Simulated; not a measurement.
**La2MgTiO6 (P2_1/c): the band gap by level of theory**

All numbers come from an electronic-structure code. The values are computed, non-magnetic, and not measurements.

Structure: La2MgTiO6 (P2_1/c) from a database of computed structures, at its r2SCAN minimum. The symmetry is P2_1/c (No. 14, monoclinic); conventional cell a = 5.558 Å, b = 5.587 Å, c = 9.624 Å, β = 125.2°, 12.21 Å³ an atom. La has 8 O at 2.40–2.80 Å; Mg has 6 O at 2.07 Å; Ti has 6 O at 1.96–1.97 Å; O has 1 Ti at 1.96 Å and 1 Mg at 2.07 Å and 2 La at 2.40–2.56 Å; O has 1 Ti at 1.97 Å and 1 Mg at 2.07 Å and 3 La at 2.44–2.80 Å; O has 1 Ti at 1.96 Å and 1 Mg at 2.07 Å and 3 La at 2.44–2.80 Å.

```yaml
crystal:
  lattice:
    - [5.55799, 0.00000, 0.00002]
    - [0.00000, 5.58651, 0.00000]
    - [-5.54485, 0.00000, 7.86642]
  atoms:
    - { symbol: La, position: [0.25639, 0.46788, 0.74951] }
    - { symbol: La, position: [0.74361, 0.96788, 0.75049] }
    - { symbol: La, position: [0.74361, 0.53212, 0.25049] }
    - { symbol: La, position: [0.25639, 0.03212, 0.24951] }
    - { symbol: Mg, position: [0.00000, 0.50000, 0.00000] }
    - { symbol: Mg, position: [0.00000, 0.00000, 0.50000] }
    - { symbol: Ti, position: [0.50000, 0.00000, 0.00000] }
    - { symbol: Ti, position: [0.50000, 0.50000, 0.50000] }
    - { symbol: O, position: [0.82074, 0.51717, 0.74294] }
    - { symbol: O, position: [0.17926, 0.01717, 0.75706] }
    - { symbol: O, position: [0.17926, 0.48283, 0.25706] }
    - { symbol: O, position: [0.82074, 0.98283, 0.24294] }
    - { symbol: O, position: [0.33386, 0.27856, 0.04218] }
    - { symbol: O, position: [0.66614, 0.77856, 0.45782] }
    - { symbol: O, position: [0.66614, 0.72144, 0.95782] }
    - { symbol: O, position: [0.33386, 0.22144, 0.54218] }
    - { symbol: O, position: [0.73604, 0.20893, 0.95942] }
    - { symbol: O, position: [0.26396, 0.70893, 0.54058] }
    - { symbol: O, position: [0.26396, 0.79107, 0.04058] }
    - { symbol: O, position: [0.73604, 0.29107, 0.45942] }
```

Gaps on the r2SCAN cell, each the least over its mesh and the special points:
```tsv
level	k mesh	gap (eV)	kind	edges	least direct gap (eV)
PBE	6×6×4	3.26	direct	Γ	3.26
PBE+SOC	6×6×4	3.25	direct	Γ	3.25
r2SCAN	6×6×4	3.68	direct	Γ	3.68
HSE06	4×4×2	4.94	direct	Γ	4.94
PBE0	4×4×2	5.70	direct	Γ	5.70
```
PBE: smearing of 0.02 eV; the others have fixed occupations.
Wave cutoffs: 420 eV, 500 eV (r2SCAN).

The HSE06 gap is direct at Γ: 4.94 eV. Spin-orbit coupling changes the PBE gap by -0.01 eV, to 3.25 eV.

r2SCAN covers 25 % of the step from PBE to HSE06. For gaps to 0.1 eV, spin-orbit coupling (up to 0.01 eV here) can be left out. Among these functionals the gap stays direct.

Only the levels marked +SOC include spin-orbit coupling.

The meshes of the hybrids are coarse, so their gaps aren't converged to the digits shown.

Timing: 7 timed runs behind this (inputs of 20 atoms) took 35 s to 3 min of wall time each (median 55 s), on one NVIDIA H100 GPU, with 2 threads of AMD EPYC 7R13 (Zen 3). For example: PBE relaxation, 35 s; r2SCAN single point, 48 s; PBE band structure, 54 s; r2SCAN relaxation, 68 s; PBE0 single point, 2.6 min; HSE06 single point, 3 min. The times give a sense of scale, and aren't a controlled comparison. The hosts were shared, so the times are rough. The program was a development build.
